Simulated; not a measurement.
**ScCd: strain energy, fitted**

ScCd, Pm-3m, a = 3.543 Å. The structure is a Materials Project entry; whether it is the stable form wasn't checked. The program: PBE, PAW, 420 eV, Γ-centred 12×12×12 mesh on 2 atoms, Gaussian smearing 0.10 eV; no spin polarisation. Series: strain along c alone, the other axes held, atoms fixed by symmetry; x is the strain in per cent. y is the free energy over the unstrained cell, V0 = 22.236 Å³/atom.

```
x (%) y (meV/atom)
 -3.0          5.66
 -2.0          2.45
 -1.0          0.59
  0.0          0.00
  1.0          0.60
  2.0             ?
  3.0          5.09
```

Question: Fit y = c2 x² + c3 x³ to the other rows, turn c2 into a modulus, and predict the missing energy.

Answer: Least squares on the rows shown. y = 0.5967 x² − 0.01042 x³. In eV per unit strain² c2 is 5.967; this is C33 with relaxed ions (E = ½ C33 V0 ε²): 2 × 5.967 × 160.2 / (22.236) = 86 GPa. At x = 2.0 the fit asked for gives 2.30 meV/atom. The run gave 2.33 meV/atom, so the fit is 0.03 meV/atom too low, a small miss on the scale of the series.

Run times: 7 of the runs behind this (PBE single point; inputs of 2 atoms) took 1.9 to 3.1 s of wall time each (median 1.9 s), on one thread (processor not recorded). The program was a development build.
